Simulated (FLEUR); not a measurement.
Runs of FLEUR MaX-R8.1 (later development tree) on TlI. Symmetry: Pm-3m, No. 221, cubic system. The conventional cell has a = 4.198 Å, b = 4.198 Å, c = 4.198 Å, α = 90.00°, β = 90.00°, γ = 90.00°. Around Tl (site symmetry m-3m) lie 8 I at 3.64 Å. Around I (site symmetry m-3m) lie 8 Tl at 3.64 Å. 

```csv
task,level,cell,max iterations,mixing factor,mixer,mixer history,density convergence,gap on the mesh (eV),V0 of scaled cells (Å³/atom),B0 (GPa)
band structure,LDA,as given,60,0.05,Anderson,15,1e-05 me/bohr^3,1.47,-,-
single point,PBEsol,as given,60,0.05,Anderson,15,1e-05 me/bohr^3,1.52,-,-
single point,PBEsol,"atoms moved at random, drawn with an rms of 0.05 Å",60,0.05,Anderson,15,1e-05 me/bohr^3,1.52,-,-
equation of state,r2SCAN,as given,-,-,-,-,-,-,38.35,20
equation of state,PBEsol,as given,-,-,-,-,-,-,(a),(b)
```

Alike in all rows: potentials or basis all-electron, FLAPW; no spin polarisation; k mesh 6 × 6 × 6; smearing fermi-dirac 0.05 eV; kmax 4.1 1/bohr.

Task: Estimate the missing entries.

Result: (a) 35.43; (b) 23.

Caveats: spin-orbit coupling is left out, which as a rule narrows the gap of such compounds by several tenths of an eV (some runs); the meta-GGA is that of a development version, with a GGA for the radial functions and cores and without core tails (some runs).

A k mesh can miss the band edges, and the runs leave out spin-orbit coupling on I, Tl.

Wall times with 2 atoms in the input, where recorded: LDA band structure, 37 s on one thread of Intel Xeon 6975P-C (Granite Rapids); PBEsol single point (2 runs), 83 s to 10 min each on one thread of Arm Neoverse V2. Launch command of the longest: `inpgen -f crystal.txt -profile fastHighL; fleur_MPI`. Each time covers all that its run computed. The hosts were shared, so the times are rough.
